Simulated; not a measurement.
# Zr₃O: Electric field gradients

The cell is a Materials Project structure (computed, not necessarily an observed phase), atoms as given.

```cif
data_Zr3O
_symmetry_space_group_name_H-M 'R32:H'
_symmetry_Int_Tables_number 155
_cell_length_a 5.6533
_cell_length_b 5.6533
_cell_length_c 31.1687
_cell_angle_alpha 90.000
_cell_angle_beta 90.000
_cell_angle_gamma 120.000
loop_
_atom_site_label
_atom_site_type_symbol
_atom_site_symmetry_multiplicity
_atom_site_Wyckoff_symbol
_atom_site_fract_x
_atom_site_fract_y
_atom_site_fract_z
Zr1 Zr 9 e 0.0000 0.3397 0.5000
Zr3 Zr 18 f 0.9990 0.6585 0.4164
Zr4 Zr 9 d 0.6667 0.6754 0.3333
O13 O 6 c 0.0000 0.0000 0.2915
O14 O 6 c 0.0000 0.0000 0.1252
```

One atom of each set is listed; the run and its k-mesh use a cell of 16 atoms with edges of 10.89, 10.89, 10.89 Å.

Level of theory: DFT, r2SCAN, plane waves and PAW (field gradients read without the response of the frozen cores, which leaves them typically 4 to 6 % off), scalar-relativistic, 500 eV cutoff, Γ-centred 7×7×7 k-points, Fermi–Dirac smearing 0.05 eV.

V_zz is the principal component of the electric field gradient with the largest magnitude, η = (V_xx − V_yy)/V_zz and C_Q = eQV_zz/h. ν_Q = 3|C_Q|/[2I(2I − 1)].

⁹¹Zr: I = 5/2, Q = -176.0 mb; 17O: I = 5/2, Q = -25.58 mb. Nuclear quadrupole moments: year-2017 set (Pyykkö).

```csv
site,atoms,first shell,C_Q (MHz),η,ν_Q (MHz)
Zr1,3,"2 O at 2.27 Å, angle 133°",13.0,0.81,1.95
Zr3,6,"2 O at 2.27–2.28 Å, angle 133°",13.5,0.84,2.02
Zr4,3,"2 O at 2.27 Å, angle 134°",15.5,0.69,2.32
O13,2,6 Zr at 2.27 Å,0.245,0.00,0.037
O14,2,6 Zr at 2.27–2.28 Å,0.301,0.00,0.045
```

An axis of threefold or higher order runs through O13 and O14, so V_zz lies along it and η is zero.

The run finds no gap above 0.1 eV (a metal, or nearly one), so the gradients can move by 10 % or more with the k-mesh. Without spin–orbit coupling (the program notes it for Zr) the gradients can shift by some per cent, and by up to a factor of two, as the program warns.

Cost: the run behind this (16 atoms in its input) took 2.7 min of wall time on one thread of AMD EPYC 9R14 (Zen 4), with a peak memory of 1.8 GiB. The command was `dft run input.yaml --threads 1 --pin off --max-ram 3072MiB --backend cpu --events-out ev --progress --plain --runs-dir out`. The host was shared, and the program was a development build.
